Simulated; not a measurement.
## MoP2: a faulty run and its cure

Someone meant to compute MoP2 with PBE, plane waves and PAW and wrote this input.

```yaml
crystal:
  lattice:
    - [1.5816962839, -5.5984783355, 0.0]
    - [1.5816962839, 5.5984783355, 0.0]
    - [0.0, 0.0, 4.99442287]
  atoms:
    - { symbol: Mo, position: [0.90647496, 0.09352504, 0.49906604] }
    - { symbol: Mo, position: [0.09352504, 0.90647496, 0.99906604] }
    - { symbol: P, position: [0.5691203, 0.4308797, 0.38022744] }
    - { symbol: P, position: [0.4308797, 0.5691203, 0.88022744] }
    - { symbol: P, position: [0.29964667, 0.70035333, 0.19570753] }
    - { symbol: P, position: [0.70035333, 0.29964667, 0.69570753] }
basis:
  ecutwfc: 420
kpoints:
  mp_grid: { grid: [12, 12, 8] }
hamiltonian:
  xc: pbe
  hubbard: { sites: [{ species: P, l: d, u_eff: 4.0 }] }
scf:
  occupations: { method: gaussian, width: 0.1 }
output:
  forces: true
  stress: true
  eigenvalues: true
```

Command:

```bash
dft run input.yaml --threads 1 --pin off --max-ram 2560MiB --backend cpu --events-out ev --progress --plain --runs-dir out
```

From the log:

```text
Error: inconsistent input (hamiltonian.hubbard.sites[].l, hamiltonian.hubbard.sites[].shell): the file of P doesn't list 3d, and it can't be added: PBE doesn't bind the shell 3d of the free atom, whose level lies at +0.67 eV. Type an atom or ion with it (hamiltonian.pseudopotentials.projection_atoms), take another file or name another shell
```

Question: What is wrong, and how is it cured?

Answer: The fault is a Hubbard U on a shell that the atom lacks. The term needs an orbital to project on. The cure is the entry removed.

The change to the input:

```diff
 hamiltonian:
-  hubbard: { sites: [{ species: P, l: d, u_eff: 4.0 }] }
```

With the mended input the run converges and gives a largest force of 0.320 eV/Å, no gap.

The mended run took 51 s on 1 thread of Intel(R) Xeon(R) Processor @ 2.70GHz (shared host), peak memory 0.68 GiB.